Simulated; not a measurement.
A plane-wave DFT run (scalar-relativistic PAW potentials unless the input names others): input and command.

```yaml
crystal:
  lattice:
    - [0.0, 2.2400395891, 2.2059273111]
    - [2.2400395891, 0.0, 2.2059273111]
    - [2.2400395891, 2.2400395891, 0.0]
  atoms:
    - { symbol: B, position: [0.0, 0.0, 0.0] }
    - { symbol: P, position: [0.75, 0.75, 0.75] }
basis:
  ecutwfc: 420
kpoints:
  mp_grid: { grid: [10, 10, 10] }
hamiltonian:
  xc: pbe
scf:
  occupations: { method: fermi_dirac, width: 0.3 }
  n_extra_bands: 0
  max_iter: 60
output:
  forces: true
  eigenvalues: true
  stress: true
```

```bash
dft run input.yaml --threads 2 --pin off --max-ram 5120MiB --backend cpu --events-out ev --progress --plain --runs-dir out
```

Problem. Will this input run?

Solution. The program refuses it, because of too few bands (scf.n_extra_bands: not typed → 0). Also changed, but not at fault: scf.occupations: {"method": "gaussian", "width": 0.05} → {"method": "fermi_dirac", "width": 0.3}. With the sound run's settings it is accepted.

Abridged log:
```
Error: inconsistent input (scf.n_extra_bands, scf.occupations.method): n_bands = 4 leaves no empty band above the 4 bands per channel that the deck's 8 electrons occupy, and the occupations search for the Fermi level (a smearing at a finite width, or tetrahedra): a level found among occupied bands alone can fill a metal as an insulator; raise scf.n_extra_bands until at least 5 bands are solved (omitted, it auto-derives to 8) (see scf.n_extra_bands in the input reference)
```